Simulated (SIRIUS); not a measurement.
ZrS2:

```
CELL_PARAMETERS angstrom
3.69138 0.00000 0.00000
-1.84569 3.19683 0.00000
0.00000 0.00000 6.04108
ATOMIC_POSITIONS crystal
Zr 0.00000 0.00000 0.00000
S 0.33333 0.66667 0.23791
S 0.66667 0.33333 0.76209
```

The cell is a database's computed one.

| Quantity | Value |
| --- | --- |
| Program | SIRIUS 7.12.0 |
| Task | single point |
| Functional | PBEsol |
| Potentials or basis | PseudoDojo 0.4.1 PBEsol standard (scalar relativistic) |
| Cutoff | 915 eV |
| Density cutoff | 3659 eV |
| k mesh | 8 × 8 × 5 |
| Occupations | fermi-dirac, width 0.05 eV |
| Spin | no spin polarisation |

On this cell: pressure -2.5 GPa; largest force 0.143 eV/Å; band gap on the k mesh 0.98 eV.

The same run follows on a disturbed copy (atoms moved at random, drawn with an rms of 0.05 Å):

```
Zr S
1.0
     3.69138    0.00000    0.00000
    -1.84569    3.19683    0.00000
     0.00000    0.00000    6.04108
Zr S
1 2
Direct
  0.00233 0.00147 0.00065
  0.32714 0.66818 0.24361
  0.67227 0.34663 0.75504
```

Task: What does the disturbed cell give?

Result: The energy moves by +10.3 meV/atom; pressure -4.3 GPa; largest force 0.604 eV/Å; band gap on the k mesh 0.87 eV.

Forces in eV/Å, atoms in the order of the input:
```
Zr  -0.041  0.043 -0.100
S    0.091  0.094 -0.485
S   -0.050 -0.137  0.586
```

Stress tensor (GPa, compression positive):
```
-4.77 -0.14  0.46
-0.14 -4.37  0.76
 0.46  0.76 -3.87
```

Caveats: an odd mesh through Γ misses points on the zone boundary, where band edges often lie; this functional lacks dispersion, which binds the layers, so the pressure and a relaxed spacing across them are unreliable (some runs).

Run times: of two timed runs behind this (PBEsol single point; inputs of 3 atoms), the shorter needed 98 s of wall time and the longer 3.8 min, on one thread of AMD EPYC 7R43 (Zen 3) or Intel Xeon Platinum 8175M (Skylake/Cascade Lake). The hosts were shared, so the times are rough.
